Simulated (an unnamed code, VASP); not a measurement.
YN in VASP and in the unnamed code

```
Y N
1.0
     0.00000    2.57424    2.18811
     2.57424    0.00000    2.18811
     2.57424    2.57424    0.00000
Y N
1 1
Cartesian
  0.0000 0.0000 0.0000
  2.5742 2.5742 2.1881
```

Alike in both runs: task single point; functional LDA; k mesh 14 × 14 × 14; occupations gaussian, width 0.03 eV; no spin polarisation.

|  | VASP | unnamed code |
| --- | --- | --- |
| version | VASP 6.6.1 | unnamed code |
| potentials or method | VASP PAW LDA potentials, release 64 (Y_sv, N) | scalar-relativistic, plane waves, PAW |
| plane-wave cutoff (eV) | 520 | 420 |
| valence electrons in the cell | 16 | 16 |

The unnamed code gave:

| Quantity | Value |
| --- | --- |
| gap on the k mesh at the Fermi level (eV) | none |
| pressure (GPa) | 4.3 |
| largest component of the traceless stress (GPa) | 36.73 |

Which values does VASP return?

gap on the k mesh at the Fermi level (eV): none; pressure (GPa): 4.4; largest component of the traceless stress (GPa): 36.91.

A gap of «none» marks a metal or a gap that the smearing closes.

Time and hardware:

|  | VASP | unnamed code |
| --- | --- | --- |
| wall time | not given | 7 s |
| run on | 1 core | 1 thread |
| processor | Intel Xeon 6975P-C (Granite Rapids) | Arm Neoverse N1 |
| launch command | `mpirun -np 1 vasp_std > vasp.out` | `dft run input.yaml --threads 1 --pin off --max-ram 1228MiB --backend cpu --events-out ev --progress --plain --runs-dir out` |

Each run was timed once on a host shared with other jobs, which can slow it. A run may also have computed things that aren't shown. The unnamed code was a development build. These times show the scale of the cost.
